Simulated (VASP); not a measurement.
A run of VASP 6.6.1:

Contents of INCAR:

```
SYSTEM = Nb4N3
PREC = Accurate ; ENCUT = 520
EDIFF = 1E-6 ; ISMEAR = 0
SIGMA = 0.02 ; LREAL = .FALSE.
LASPH = .TRUE. ; NELM = 100
ALGO = Normal ; ISIF = 2
LWAVE = .FALSE. ; LCHARG = .FALSE.
GGA = CA
```

Contents of KPOINTS:

```
regular mesh
0
G
  9 9 9
  0 0 0
```

Contents of POSCAR:

```
Nb4N3
1.0
   -2.2146050000      2.2146050000      4.3559040000
    2.2146050000     -2.2146050000      4.3559040000
    2.2146050000      2.2146050000     -4.3559040000
Nb N
4 3
Cartesian
    0.0000000000      2.2146050000      0.0000000000
    0.0000000000      0.0000000000      2.2117363914
    0.0000000000      0.0000000000      6.5000716086
    2.2146050000      0.0000000000      0.0000000000
    0.0000000000      0.0000000000      0.0000000000
    0.0000000000      2.2146050000      2.1779520000
    2.2146050000      0.0000000000      2.1779520000
```

Potentials or basis: VASP PAW LDA potentials, release 54 (Nb_sv, N).

Launch:

```bash
$ cat potpaw_LDA.54/Nb_sv/POTCAR potpaw_LDA.54/N/POTCAR > POTCAR
$ mpirun -np 1 vasp_std > vasp.out
```

Hardware: 1 thread of Intel(R) Xeon(R) Platinum 8259CL CPU @ 2.50GHz (Skylake/Cascade Lake) (shared host).

Estimate the wall time of this run.

Wall time 5.3 min on 1 thread of Intel(R) Xeon(R) Platinum 8259CL CPU @ 2.50GHz (Skylake/Cascade Lake), on a shared host, peak memory 0.33 GiB. Counts: scf iterations 14, k points 75.
